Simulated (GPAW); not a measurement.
# GaP (P6_3mc) in GPAW: settings compared

Aim: see how the results for GaP move with the level of theory and the settings. Levels: BLYP+D3(BJ), BLYP+D4, PBE. Tasks: relaxation of cell and atoms, single point.

All numbers are computed with GPAW 26.7.0; they aren't measurements. Logs are shortened: lines on timing, memory, paths and dates and some standing lists are left out, and cuts for length are marked. The log counts tension as positive stress, the text compression.

### Step 1. The crystal as given

It takes space group P6_3mc (No. 186, hexagonal). Conventional cell: a = 3.842 Å, b = 3.842 Å, c = 6.333 Å, α = 90.00°, β = 90.00°, γ = 120.00°. Ga (site symmetry 3m) has 4 P at 2.36 to 2.37 Å as nearest neighbours. P (site symmetry 3m) is surrounded by 4 Ga at 2.36 to 2.37 Å.

Measurements of this composition are mostly on another form, of space group No. 216.

### Step 2. Relaxation of cell and atoms, BLYP+D3(BJ)

The input, run.py:

```python
from ase.calculators.mixing import SumCalculator
from ase.filters import FrechetCellFilter
from ase.io import read, write
from ase.optimize import LBFGS
from dftd3.ase import DFTD3
from gpaw import GPAW, PW, setup_paths

setup_paths.insert(0, '.')

atoms = read('GaP.xyz')

calc = GPAW(mode=PW(600),
            xc='BLYP',
            kpts={'size': (8, 8, 4), 'gamma': True},
            occupations={'name': 'fermi-dirac', 'width': 0.05},
            nbands=18,
            convergence={'density': 1e-05, 'forces': 0.0001},
            eigensolver='davidson',
            maxiter=150,
            txt='gpaw.txt')
atoms.calc = SumCalculator([calc, DFTD3(method='blyp', damping='d3bj')])
opt = LBFGS(FrechetCellFilter(atoms), trajectory='relax.traj', logfile='-')
done = opt.run(fmax=0.01, steps=100)
calc.write('gs.gpw')
write('result.traj', atoms)
print('Converged:', done)
print('Cell:', atoms.cell.cellpar().round(4))
print('Volume:', round(atoms.get_volume(), 4))
print(atoms.get_scaled_positions().round(5))
```

The input, GaP.xyz:

```xyz
4
Lattice="3.8417188846 0.0000000000 0.0000000000 -1.9208594423 3.3270261483 0.0000000000 0.0000000000 0.0000000000 6.3329327300" Properties=species:S:1:pos:R:3 pbc="T T T"
Ga    -0.0000000002      2.2180174323      0.0003450815
Ga     1.9208594425      1.1090087160      3.1668114465
P     -0.0000000002      2.2180174323      2.3681717595
P      1.9208594425      1.1090087160      5.5346381245
```

Potentials or basis: PAW data sets generated in the run's folder for this functional, pw.

Command:

```bash
$ gpaw-setup -f BLYP Ga P
$ OMP_NUM_THREADS=1 python run.py
```

gpaw.txt:

```text
__  _  _
 | _ |_)|_||  |
 |__||  | ||/\| - 26.7.0

Input parameters:
  mode=PW(ecut=600.0),
  convergence={'density': 1e-05, 'forces': 0.0001},
  eigensolver=Davidson(niter=2),
  kpts=MonkhorstPack(size=(8, 8, 4), gamma=True),
  maxiter=150,
  nbands=18,
  occupations=Occupations(name='fermi-dirac', width=0.05),
  xc=XC(name='BLYP')

Diagonalizing LCAO Hamiltonian
Converting LCAO to pw mode

            P

            Ga
        P

        Ga

Atoms  # Å, Bohr magnetons
|   | symbol |         x |        y |        z |    initial magnetic moments |
|---|--------|-----------|----------|----------|-----------------------------|
| 0 |     Ga | -0.000000 | 2.218017 | 0.000345 | ( 0.0000,  0.0000,  0.0000) |
| 1 |     Ga |  1.920859 | 1.109009 | 3.166811 | ( 0.0000,  0.0000,  0.0000) |
| 2 |      P | -0.000000 | 2.218017 | 2.368172 | ( 0.0000,  0.0000,  0.0000) |
| 3 |      P |  1.920859 | 1.109009 | 5.534638 | ( 0.0000,  0.0000,  0.0000) |

Unit cell  # Å
| periodic |         x |        y |        z |  lengths |     angles |
|----------|-----------|----------|----------|----------|------------|
|      yes |  3.841719 | 0.000000 | 0.000000 | 3.841719 |  90.000000 |
|      yes | -1.920859 | 3.327026 | 0.000000 | 3.841719 |  90.000000 |
|      yes |  0.000000 | 0.000000 | 6.332933 | 6.332933 | 120.000000 |

Number of symmetries: 6
Symmetry operations  # r_c * U_cc + t_c -> r_c
|   | kind |            matrix            |
|---|------|------------------------------|
| 0 |  σ   |  1, 1, 0,  0,-1, 0,  0, 0, 1 |
| 1 |  E   |  1, 0, 0,  0, 1, 0,  0, 0, 1 |
| 2 |  C3  |  0, 1, 0, -1,-1, 0,  0, 0, 1 |
| 3 |  σ   |  0,-1, 0, -1, 0, 0,  0, 0, 1 |
| 4 |  σ   | -1, 0, 0,  1, 1, 0,  0, 0, 1 |
| 5 |  C3  | -1,-1, 0,  1, 0, 0,  0, 0, 1 |

BZ-sampling:
  Number of BZ points: 256
  Number of IBZ points: 35
[... 118 lines left out ...]
xc functional:
  name: BLYP with 2 nearest neighbor stencil

convergence criteria:
- Maximum integral of absolute [dens]ity change: 1e-05 electrons / valence electron
- Maximum change in the atomic [forces] across last 2 cycles: 0.0001 eV/Ang OR
Maximum error relative to the maximum force is below inf
- Maximum [total energy] change in last 3 cyles: 0.0005 eV / valence electron
- Maximum integral of absolute [eigenst]ate change: 4e-08 eV^2 / valence electron
maximum number of iterations: 150

SCF iterations
|iter     | |      energy | eigst |  dens |force |
|---------|-|-------------|-------|-------|------|
|iter:   1| |  -15.648495 | -0.22 |       |      |
|iter:   2| |  -15.576571 | -1.84 | -0.81 |      |
|iter:   3| |  -15.219296 | -1.49 | -0.84 |      |
|iter:   4| |  -15.198716 | -2.95 | -1.57 |      |
|iter:   5| |  -15.199844 | -4.19 | -1.88 |      |
|iter:   6| |  -15.199886c| -4.90 | -2.68 |      |
|iter:   7| |  -15.199888c| -5.93 | -3.29 |      |
|iter:   8| |  -15.199887c| -6.77 | -3.64 |      |
|iter:   9| |  -15.199888c| -7.45c| -4.14 |      |
|iter:  10| |  -15.199888c| -8.52c| -5.10c|      |
|iter:  11| |  -15.199888c| -9.41c| -5.61c|-3.97 |
|iter:  12| |  -15.199888c|-10.15c| -6.01c|-4.78c|

Converged in 12 steps
Energy contributions relative to reference atoms: (reference = -124405.817847)

Energy contributions:
  Kinetic:          58.285083
  Coulomb:         -51.007874
  Zero:              0.035013
  External:          0.000000
  Xc:              -22.512110
  Entropy:          -0.000000
  Spinorbit:         0.000000
  ----------------------------
  Free energy:     -15.199888
  Extrapolated:    -15.199888

dipole moment: (-0.000027, -0.000047, -12.850119)  # |e|*Ang
[... 24 lines left out ...]
Gap: 1.432 eV
Transition (v -> c):
  (s=0, k=0, n=7, [0.00, 0.00, 0.00]) -> (s=0, k=0, n=8, [0.00, 0.00, 0.00])
No difference between direct/indirect transitions

Stress tensor  # eV/Ang^3
|         x |         y |         z |
|-----------|-----------|-----------|
| -0.050273 | -0.000000 |  0.000000 |
| -0.000000 | -0.050273 |  0.000000 |
|  0.000000 |  0.000000 | -0.050721 |

Forces  # eV/Ang
|        x |       y |        z |
|----------|---------|----------|
[... 47 lines left out ...]
Maximum error relative to the maximum force is below inf
- Maximum [total energy] change in last 3 cyles: 0.0005 eV / valence electron
- Maximum integral of absolute [eigenst]ate change: 4e-08 eV^2 / valence electron
maximum number of iterations: 150

SCF iterations
|iter     | |      energy | eigst |  dens |force |
|---------|-|-------------|-------|-------|------|
|iter:   1| |  -15.210189 |       |       |      |
|iter:   2| |  -15.210162 | -5.83 | -2.68 |      |
|iter:   3| |  -15.209988c| -5.06 | -2.70 |      |
|iter:   4| |  -15.209977c| -6.21 | -3.42 |      |
|iter:   5| |  -15.209976c| -6.80 | -3.82 |      |
|iter:   6| |  -15.209976c| -7.54c| -4.28 |      |
|iter:   7| |  -15.209976c| -8.61c| -5.11c|      |
|iter:   8| |  -15.209976c| -9.74c| -5.55c|-3.59 |
|iter:   9| |  -15.209976c|-10.74c| -5.98c|-4.27c|

Converged in 9 steps
Energy contributions relative to reference atoms: (reference = -124405.817847)

Energy contributions:
  Kinetic:          57.627977
  Coulomb:         -50.460937
  Zero:              0.034776
  External:          0.000000
  Xc:              -22.411792
  Entropy:          -0.000000
  Spinorbit:         0.000000
  ----------------------------
  Free energy:     -15.209976
  Extrapolated:    -15.209976

dipole moment: (-0.000027, -0.000047, -12.864510)  # |e|*Ang
[... 444 lines left out ...]
convergence criteria:
- Maximum integral of absolute [dens]ity change: 1e-05 electrons / valence electron
- Maximum change in the atomic [forces] across last 2 cycles: 0.0001 eV/Ang OR
Maximum error relative to the maximum force is below inf
- Maximum [total energy] change in last 3 cyles: 0.0005 eV / valence electron
- Maximum integral of absolute [eigenst]ate change: 4e-08 eV^2 / valence electron
maximum number of iterations: 150

SCF iterations
|iter     | |      energy | eigst |  dens |force |
|---------|-|-------------|-------|-------|------|
|iter:   1| |  -15.275189 |       |       |      |
|iter:   2| |  -15.275184 | -6.42 | -3.08 |      |
|iter:   3| |  -15.275153c| -5.59 | -3.10 |      |
|iter:   4| |  -15.275151c| -7.24 | -3.78 |      |
|iter:   5| |  -15.275151c| -7.61c| -4.23 |      |
|iter:   6| |  -15.275151c| -8.56c| -4.84 |      |
|iter:   7| |  -15.275151c| -9.44c| -5.34c|      |
|iter:   8| |  -15.275151c|-10.42c| -6.03c|-3.91 |
|iter:   9| |  -15.275151c|-11.49c| -6.53c|-4.23c|

Converged in 9 steps
Energy contributions relative to reference atoms: (reference = -124405.817847)

Energy contributions:
  Kinetic:          52.902028
  Coulomb:         -46.527716
  Zero:              0.032939
  External:          0.000000
  Xc:              -21.682403
  Entropy:          -0.000000
  Spinorbit:         0.000000
  ----------------------------
  Free energy:     -15.275151
  Extrapolated:    -15.275151

dipole moment: (-0.000027, -0.000047, -12.998038)  # |e|*Ang
[... 203 lines left out ...]
convergence criteria:
- Maximum integral of absolute [dens]ity change: 1e-05 electrons / valence electron
- Maximum change in the atomic [forces] across last 2 cycles: 0.0001 eV/Ang OR
Maximum error relative to the maximum force is below inf
- Maximum [total energy] change in last 3 cyles: 0.0005 eV / valence electron
- Maximum integral of absolute [eigenst]ate change: 4e-08 eV^2 / valence electron
maximum number of iterations: 150

SCF iterations
|iter     | |      energy | eigst |  dens |force |
|---------|-|-------------|-------|-------|------|
|iter:   1| |  -15.276665 |       |       |      |
|iter:   2| |  -15.276652 | -5.95 | -2.92 |      |
|iter:   3| |  -15.276572c| -5.08 | -2.94 |      |
|iter:   4| |  -15.276567c| -7.10 | -3.59 |      |
|iter:   5| |  -15.276567c| -7.39 | -4.10 |      |
|iter:   6| |  -15.276567c| -8.81c| -4.76 |      |
|iter:   7| |  -15.276567c| -9.72c| -5.39c|      |
|iter:   8| |  -15.276567c|-10.48c| -5.89c|-3.70 |
|iter:   9| |  -15.276567c|-11.43c| -6.47c|-4.40c|

Converged in 9 steps
Energy contributions relative to reference atoms: (reference = -124405.817847)

Energy contributions:
  Kinetic:          52.798205
  Coulomb:         -46.441578
  Zero:              0.032901
  External:          0.000000
  Xc:              -21.666095
  Entropy:          -0.000000
  Spinorbit:         0.000000
  ----------------------------
  Free energy:     -15.276567
  Extrapolated:    -15.276567

dipole moment: (-0.000027, -0.000047, -13.012150)  # |e|*Ang
[... 29 lines left out ...]
Stress tensor  # eV/Ang^3
|         x |         y |         z |
|-----------|-----------|-----------|
| -0.037351 |  0.000000 | -0.000000 |
|  0.000000 | -0.037351 | -0.000000 |
| -0.000000 | -0.000000 | -0.037071 |

Forces  # eV/Ang
|        x |        y |        z |
|----------|----------|----------|
| -0.00000 | -0.00000 | -0.01374 |  # Ga   0
|  0.00000 |  0.00000 | -0.01376 |  # Ga   1
|  0.00000 |  0.00000 |  0.01372 |  # P    2
| -0.00000 |  0.00000 |  0.01375 |  # P    3

# Writing to gs.gpw (mode='')
```

Wall time 1.8 min (1 thread of Arm Neoverse V2, shared host); peak memory 0.25 GiB.

Results:

- Free energy: -18.0392 eV
- Relaxed volume: 20.67 Å³/atom
- Relaxed cell: a = 3.867 Å, b = 3.867 Å, c = 6.384 Å, α = 90.00°, β = 90.00°, γ = 120.00°
- Space group after relaxing (to 0.05 Å): P6_3mc (No. 186)
- Energy gained by relaxing: 2.5 meV/atom
- Ionic steps: 5
- Pressure after relaxing: 0.0 GPa
- Band gap on the k mesh: 1.39 eV, direct
- Dispersion energy per atom: -0.691 eV

Stress tensor (GPa, compression positive):
```
-0.05  0.00  0.00
 0.00 -0.05  0.00
 0.00  0.00  0.04
```

The path:
```csv
step,energy change (eV),largest force (eV/Å),pressure (GPa),volume (Å³)
1,0.0000,0.0300,1.85,80.94
2,-0.0023,0.0206,1.62,81.15
3,-0.0100,0.0283,0.07,82.60
4,-0.0101,0.0196,0.01,82.66
5,-0.0101,0.0018,-0.02,82.69
```

Final structure:
```
Ga P
1.0
     3.86727    0.00000    0.00000
    -1.93364    3.34915    0.00000
     0.00000    0.00000    6.38448
Ga P
2 2
Direct
  0.33333 0.66667 0.00033
  0.66667 0.33333 0.50033
  0.33333 0.66667 0.37367
  0.66667 0.33333 0.87367
```

Levels at points of the mesh, in eV from the valence-band top:
```
           k point  band 6  band 7  band 8  band 9  band 10  band 11
(0.00, 0.00, 0.00)   -0.20    0.00    0.00    1.39     1.60     3.74
(0.00, 0.00, 0.50)   -0.67   -0.67   -0.67    2.13     2.13     4.51
(0.50, 0.50, 0.00)   -2.62   -2.34   -1.16    1.69     2.85     3.93
(0.50, 0.50, 0.50)   -2.11   -2.01   -2.01    1.75     1.75     3.23
```

Caveat: the data sets keep Ga 3d, Li 1s and Be 1s frozen, and some such compounds lay over 1.5 % in volume off other programs; the real-space grid changes only in steps as the cell moves. A k mesh can miss the band edges.

### Step 3. Relaxation of cell and atoms, BLYP+D4

Edit run.py of step 2 so:

```diff
@@ -3,4 +3,4 @@
 from ase.io import read, write
-from ase.optimize import LBFGS
-from dftd3.ase import DFTD3
+from ase.optimize import BFGS
+from dftd4.ase import DFTD4
 from gpaw import GPAW, PW, setup_paths
@@ -20,5 +20,5 @@
             txt='gpaw.txt')
-atoms.calc = SumCalculator([calc, DFTD3(method='blyp', damping='d3bj')])
-opt = LBFGS(FrechetCellFilter(atoms), trajectory='relax.traj', logfile='-')
-done = opt.run(fmax=0.01, steps=100)
+atoms.calc = SumCalculator([calc, DFTD4(method='blyp')])
+opt = BFGS(FrechetCellFilter(atoms), trajectory='relax.traj', logfile='-')
+done = opt.run(fmax=0.02, steps=100)
 calc.write('gs.gpw')
```

GaP.xyz is that of step 2.

Potentials or basis: PAW data sets generated in the run's folder for this functional, pw.

Command:

```bash
$ gpaw-setup -f BLYP Ga P
$ OMP_NUM_THREADS=1 python run.py
```

It took 2.7 min on 1 thread of Arm Neoverse V2, shared host; peak memory 0.31 GiB.

Results (log left out):

* Free energy: -18.3415 eV
* Relaxed volume: 20.57 Å³/atom
* Relaxed cell: a = 3.861 Å, b = 3.861 Å, c = 6.375 Å, α = 90.00°, β = 90.00°, γ = 120.00°
* Space group after relaxing (to 0.05 Å): P6_3mc (No. 186)
* Energy gained by relaxing: 1.6 meV/atom
* Ionic steps: 5
* Pressure after relaxing: 0.0 GPa
* Band gap on the k mesh: 1.40 eV, direct
* Dispersion energy per atom: -0.770 eV

Stress tensor (GPa, compression positive):
```
-0.05  0.00  0.00
 0.00 -0.05  0.00
 0.00  0.00  0.05
```

Step by step:
```tsv
step	energy change (eV)	largest force (eV/Å)	pressure (GPa)	volume (Å³)
1	0.0000	0.0309	1.44	80.94
2	-0.0014	0.0215	1.26	81.10
3	-0.0061	0.0273	0.06	82.22
4	-0.0062	0.0189	0.02	82.26
5	-0.0063	0.0005	-0.02	82.30
```

Final structure:
```
Ga P
1.0
     3.86090    0.00000    0.00000
    -1.93045    3.34364    0.00000
     0.00000    0.00000    6.37491
Ga P
2 2
Cartesian
  0.0000 2.2291 0.0022
  1.9305 1.1145 3.1897
  0.0000 2.2291 2.3820
  1.9305 1.1145 5.5695
```

Levels at points of the mesh, in eV from the valence-band top:
| k point | band 5 | band 6 | band 7 | band 8 | band 9 | band 10 | band 11 | band 12 |
| --- | --- | --- | --- | --- | --- | --- | --- | --- |
| (0.00, 0.00, 0.00) | -1.19 | -0.20 | 0.00 | 0.00 | 1.40 | 1.64 | 3.74 | 3.74 |
| (0.00, 0.00, 0.50) | -0.67 | -0.67 | -0.67 | -0.67 | 2.15 | 2.15 | 4.51 | 4.51 |
| (0.50, 0.00, 0.00) | -4.04 | -2.63 | -2.36 | -1.16 | 1.69 | 2.87 | 3.93 | 4.74 |
| (0.50, 0.00, 0.50) | -2.12 | -2.12 | -2.02 | -2.02 | 1.76 | 1.76 | 3.23 | 3.23 |
| (0.50, 0.50, 0.00) | -4.04 | -2.63 | -2.36 | -1.16 | 1.69 | 2.87 | 3.93 | 4.74 |
| (0.50, 0.50, 0.50) | -2.12 | -2.12 | -2.02 | -2.02 | 1.76 | 1.76 | 3.23 | 3.23 |

Caveat: the data sets keep Ga 3d, Li 1s and Be 1s frozen, and some such compounds lay over 1.5 % in volume off other programs; the real-space grid changes only in steps as the cell moves.

### Step 4. Single point, PBE

The input, run.py:

```python
from ase.dft.bandgap import bandgap
from ase.io import read, write
from ase.units import GPa
from gpaw import GPAW, PW

atoms = read('POSCAR')

calc = GPAW(mode=PW(600),
            xc='PBE',
            kpts={'size': (8, 8, 4), 'gamma': True},
            occupations={'name': 'methfessel-paxton', 'order': 0, 'width': 0.028999999999999998},
            nbands=18,
            convergence={'density': 1e-05, 'energy': 1e-05},
            maxiter=150,
            txt='gpaw.txt')
atoms.calc = calc
energy = atoms.get_potential_energy()
forces = atoms.get_forces()
stress = atoms.get_stress()
calc.write('gs.gpw')
write('result.traj', atoms)
print(f'Energy: {energy:.6f} eV')
print('Forces (eV/A):')
print(forces.round(4))
print('Stress (GPa):', (stress / GPa).round(3))
print('Fermi level:', round(calc.get_fermi_level(), 4), 'eV')
print(f'Gap: {bandgap(calc)[0]:.4f} eV, direct: {bandgap(calc, direct=True)[0]:.4f} eV')
```

The input, POSCAR:

```
GaP
1.0
    3.8417188846      0.0000000000      0.0000000000
   -1.9208594423      3.3270261483      0.0000000000
    0.0000000000      0.0000000000      6.3329327300
Ga P
2 2
Direct
    0.3333333333      0.6666666667      0.0000544900
    0.6666666667      0.3333333333      0.5000544900
    0.3333333333      0.6666666667      0.3739455100
    0.6666666667      0.3333333333      0.8739455100
```

Potentials or basis: GPAW PAW data sets (gpaw-data 1.2.1), pw.

Command:

```bash
$ OMP_NUM_THREADS=1 python run.py
```

It took 23 s on 1 thread of Arm Neoverse V2, shared host; peak memory 0.2 GiB.

It converged, with:

```yaml
Free_energy: -18.0419 eV
Pressure: 4.5 GPa
Largest_force: 0.012 eV/Å
Band_gap_on_the_k_mesh: 1.41 eV, direct
```

Forces in eV/Å, atoms in the order of the input:
```
Ga   0.000  0.000  0.012
Ga   0.000  0.000  0.012
P    0.000  0.000 -0.012
P    0.000  0.000 -0.012
```

Stress tensor (GPa, compression positive):
```
4.56 0.00 0.00
0.00 4.56 0.00
0.00 0.00 4.46
```

Levels at points of the mesh, in eV from the valence-band top:
```tsv
k point	band 5	band 6	band 7	band 8	band 9	band 10	band 11	band 12
(0.00, 0.00, 0.00)	-1.24	-0.18	0.00	0.00	1.41	1.91	3.69	3.69
(0.00, 0.00, 0.50)	-0.70	-0.70	-0.70	-0.70	2.19	2.19	4.45	4.45
(0.50, 0.50, 0.00)	-4.19	-2.74	-2.47	-1.20	1.55	2.92	3.83	4.66
(0.50, 0.50, 0.50)	-2.17	-2.17	-2.10	-2.10	1.73	1.73	3.06	3.06
```

Caveat: the data sets keep Ga 3d, Li 1s and Be 1s frozen, and some such compounds lay over 1.5 % in volume off other programs.

### Step 5. Single point, PBE

Edit run.py of step 4 so:

```diff
@@ -10,3 +10,3 @@
             kpts={'size': (8, 8, 4), 'gamma': True},
-            occupations={'name': 'methfessel-paxton', 'order': 0, 'width': 0.028999999999999998},
+            occupations={'name': 'methfessel-paxton', 'order': 0, 'width': 0.03},
             nbands=18,
```

POSCAR is that of step 4.

Command:

```bash
$ OMP_NUM_THREADS=1 python run.py
```

Run time: 23 s. Hardware: 1 thread of Arm Neoverse V2, shared host; peak memory 0.2 GiB.

It converged, with:

| Quantity | Value |
| --- | --- |
| Free energy | -18.0419 eV |
| Pressure | 4.5 GPa |
| Largest force | 0.012 eV/Å |
| Band gap on the k mesh | 1.41 eV, direct |

Forces in eV/Å, atoms in the order of the input:
```
Ga   0.000  0.000  0.012
Ga   0.000  0.000  0.012
P    0.000  0.000 -0.012
P    0.000  0.000 -0.012
```

Stress tensor (GPa, compression positive):
```
4.56 0.00 0.00
0.00 4.56 0.00
0.00 0.00 4.46
```

Levels at points of the mesh, in eV from the valence-band top:
| k point | band 4 | band 5 | band 6 | band 7 | band 8 | band 9 | band 10 | band 11 | band 12 | band 13 |
| --- | --- | --- | --- | --- | --- | --- | --- | --- | --- | --- |
| (0.00, 0.00, 0.00) | -1.24 | -1.24 | -0.18 | 0.00 | 0.00 | 1.41 | 1.91 | 3.69 | 3.69 | 4.07 |
| (0.00, 0.00, 0.50) | -4.03 | -0.70 | -0.70 | -0.70 | -0.70 | 2.19 | 2.19 | 4.45 | 4.45 | 4.45 |
| (0.50, 0.50, 0.00) | -5.66 | -4.19 | -2.74 | -2.47 | -1.20 | 1.55 | 2.92 | 3.83 | 4.66 | 5.90 |
| (0.50, 0.50, 0.50) | -6.69 | -2.17 | -2.17 | -2.10 | -2.10 | 1.73 | 1.73 | 3.06 | 3.06 | 6.97 |

Caveat: the data sets keep Ga 3d, Li 1s and Be 1s frozen, and some such compounds lay over 1.5 % in volume off other programs. PBE gaps usually lie below the measured ones, often by a third to a half.

### Step 6. The runs side by side

| task | level | potentials or basis | cell | smearing | eigensolver | optimizer | fmax | max steps | convergence | gap on the mesh (eV) | pressure (GPa) | relaxed volume (Å³/atom) | largest force (eV/Å) |
| --- | --- | --- | --- | --- | --- | --- | --- | --- | --- | --- | --- | --- | --- |
| relaxation of cell and atoms | BLYP+D3(BJ) | PAW data sets generated in the run's folder for this functional, pw | relaxed | fermi-dirac 0.05 eV | davidson | LBFGS | 0.01 eV/Å | 100 | density=1e-05 forces=0.0001 | 1.39 | 0.0 | 20.67 | - |
| relaxation of cell and atoms | BLYP+D4 | PAW data sets generated in the run's folder for this functional, pw | relaxed | fermi-dirac 0.05 eV | davidson | BFGS | 0.02 eV/Å | 100 | density=1e-05 forces=0.0001 | 1.40 | 0.0 | 20.57 | - |
| single point | PBE | GPAW PAW data sets (gpaw-data 1.2.1), pw | as given | gaussian 0.029 eV | - | - | - | - | - | 1.41 | 4.5 | - | 0.01 |
| single point | PBE | GPAW PAW data sets (gpaw-data 1.2.1), pw | as given | gaussian 0.03 eV | - | - | - | - | - | 1.41 | 4.5 | - | 0.01 |

Alike in all rows: no spin polarisation; k mesh 8 × 8 × 4; cutoff (eV) 600.

Caveats: the data sets keep Ga 3d, Li 1s and Be 1s frozen, and some such compounds lay over 1.5 % in volume off other programs; the real-space grid changes only in steps as the cell moves (some runs).

Absolute energies hang on the potentials; compare differences alone.
